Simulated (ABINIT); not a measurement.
Runs of ABINIT 10.8.3 (patched build) on BiTeBr. Symmetry: P3m1, No. 156, trigonal system. Conventional cell: a = 4.310 Å, b = 4.310 Å, c = 6.808 Å, α = 90.00°, β = 90.00°, γ = 120.00°. Bi (site symmetry 3m) is surrounded by 3 Te at 3.03 Å and 3 Br at 3.11 Å. Te (site symmetry 3m) is surrounded by 3 Bi at 3.03 Å. Br (site symmetry 3m) is surrounded by 3 Bi at 3.11 Å. The cell is a database's computed one.

| task | level | potentials or basis | cell | cutoff (eV) | fine-grid cutoff | gap on the mesh (eV) | pressure (GPa) | largest force (eV/Å) |
| --- | --- | --- | --- | --- | --- | --- | --- | --- |
| band structure | LDA | JTH PAW LDA v2.0 | as given | 816 | 1414.99 eV | 1.16 | -2.3 | 0.18 |
| single point | PBEsol | PseudoDojo NC SR PBEsol v0.4.1 standard | atoms moved at random, drawn with an rms of 0.05 Å | 1088 | - | 1.18 | -1.5 | 0.31 |
| band structure | r2SCAN | JTH PAW PBE v2.0 | as given | 707 | 1306.15 eV | 1.58 | 0.0 | 0.03 |
| band structure | PBEsol | PseudoDojo NC SR PBEsol v0.4.1 standard | as given | 1088 | - | (b) | -1.0 | (a) |

Alike in all rows: no spin polarisation; k mesh 7 × 7 × 4; smearing fermi-dirac 0.05 eV.

Problem. Fill in the values left out.

Solution. (a) 0.11; (b) 1.22.

Caveats: spin-orbit coupling is left out, which as a rule narrows the gap of such compounds by several tenths of an eV; an odd mesh through Γ misses points on the zone boundary, where band edges often lie (some runs); the PAW data sets were made with another functional, which shifts forces and pressure a little (some runs); this functional lacks dispersion, which binds the layers, so the pressure and a relaxed spacing across them are unreliable (some runs).

A k mesh can miss the band edges, and the runs leave out spin-orbit coupling on Bi, Br, Te.

The runs don't all hold the same shells in valence.

Wall-clock times with 3 atoms in the input: LDA band structure, 74 s; PBEsol band structure, 1.7 min; PBEsol single point, 2.9 min; r2SCAN band structure, 2.9 min. They ran on 4 MPI ranks of Intel Xeon 6975P-C (Granite Rapids). Launch command: `mpirun --bind-to none -np 4 abinit run.abi > log 2>&1`. This isn't a like-for-like benchmark. The hosts were shared with other jobs.
